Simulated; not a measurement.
Straining CdAu

All numbers below come from an electronic-structure code, DFT r2SCAN, scalar-relativistic, plane waves, PAW. Run with 500 eV cutoff, 16×16×16 k-mesh, Gaussian smearing of 0.10 eV, no spin polarisation.

The relaxed crystal:

```xyz
2
Lattice="3.3526 0.0000 0.0000 0.0000 3.3526 0.0000 0.0000 0.0000 3.3526" Properties=species:S:1:pos:R:3 pbc="T T T"
Cd    1.6763    1.6763    1.6763
Au    0.0000    0.0000    0.0000
```

Deformation: uniaxial strain along a, with the lengths of b and c and the atoms relaxed and the angles held, all within the symmetry that the strain leaves. Energies are extrapolated to zero smearing. The crystal is soft along this strain: near the reference the energy changes by no more than the mesh and smearing resolve.

Spin–orbit coupling is left out, which can shift energies with elements as heavy as these.

Q: Give the structure at -3.0 %.

A:
```xyz
2
Lattice="3.2520 0.0000 0.0000 0.0000 3.4047 0.0000 0.0000 0.0000 3.4047" Properties=species:S:1:pos:R:3 pbc="T T T"
Cd    1.6260    1.7024    1.7024
Au    0.0000    0.0000    0.0000
```
Space group P4/mmm (123), -0.3 meV/atom over the relaxed crystal.

Cost: 7 runs of about 22 core-minutes in all, on Arm Neoverse V2 (shared hosts).